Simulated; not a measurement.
**Bands of LuN**

```
CELL_PARAMETERS angstrom
0.00000 2.38300 2.38300
2.38300 0.00000 2.38300
2.38300 2.38300 0.00000
ATOMIC_POSITIONS crystal
Lu 0.00000 0.00000 0.00000
N 0.50000 0.50000 0.50000
```

Atom numbers follow the list: Lu1, N2.

The cell is COD entry 9008670, as deposited and not checked against the literature; nothing was relaxed.

Spin–orbit coupling is left out, though it moves levels of the heavy atoms by tenths of an eV or more.

Level of theory: DFT, PBE, all-electron LAPW, scalar-relativistic.

Numerical set-up: a Γ-centred 9×9×9 k mesh, Fermi–Dirac smearing of 0.03 eV, basis error target 0.25 meV/atom, no spin polarisation.

Points in fractions of the reciprocal vectors of this cell: Γ (0, 0, 0), X (0.5, 0, 0.5), U (0.625, 0.25, 0.625), K (0.375, 0.375, 0.75), L (0.5, 0.5, 0.5), W (0.5, 0.25, 0.75). The path joins them by straight lines in the order Γ–X–U–K–Γ–L–W–X; legs that retrace an earlier one aren't tabulated. Energies are in eV from the Fermi level.

Q: List the levels at Γ between -8 and 3 eV.

A: -3.61 (×3), -3.43, -3.25 (×3), 0.04 (×3).

Q: List the levels at W between -8 and 3 eV.

A: -3.70, -3.40 (×2), -3.31 (×2), -3.30, -3.26, -2.42, -2.24 (×2).

Q: List the levels at U between -8 and 3 eV.

A: -3.66, -3.47, -3.35, -3.33, -3.30, -3.29, -3.29, -2.70, -2.39, -1.60, 2.47.

Q: What is the band gap?

A: None at this level of theory (metallic, semimetallic, or a small gap that the functional closes).

Time and hardware: the run behind this (2 atoms in its input) needed 16 s on one thread (processor not recorded). The program was a development build.
